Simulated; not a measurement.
**Ga2AsP: how the energy converges with the cutoff**

Ga2AsP, P1, a = 6.915 Å, b = 6.866 Å, c = 6.766 Å, α, β, γ = 33.6°, 33.5°, 32.7°. The program: r2SCAN, PAW, cutoff varied, Γ-centred 8×8×8 mesh on 4 atoms, Gaussian smearing 0.02 eV; no spin polarisation. Single points at one geometry with displaced atoms, the cutoff alone changed; ΔE is the energy at zero smearing over the run at 500 eV. The runs up to 350 eV lie under the cutoff recommended for these PAW datasets.

| cutoff (eV) | ΔE (meV/atom) |
| --- | --- |
| 200 | ? |
| 250 | 872.11 |
| 300 | 83.21 |
| 350 | 7.72 |

Q: Assume ΔE falls exponentially with the cutoff, fit y = ln ΔE against x, the cutoff in eV, to the other rows, and predict the missing value.

A: y = 6.771, 4.421, 2.044. Means x = 300.0, y = 4.4120; Σ(Δx)² = 5000, ΣΔxΔy = -236.3; the slope is their ratio. y = 18.59 − 0.04727 x, a factor of ten per 49 eV. At 200 eV this gives ΔE = 9283.56 meV/atom. The run gave 5654.42, a ratio of 1.64. Between neighbouring rows the decay runs from a factor of ten per 48 eV to one per 62 eV, so one exponential is only a rough guide.

1 further run of this set didn't finish or converge.

Cost: 5 runs of about 9.5 core-minutes in all, on Intel Xeon Processor @ 2.50GHz (Skylake/Cascade Lake) (shared hosts).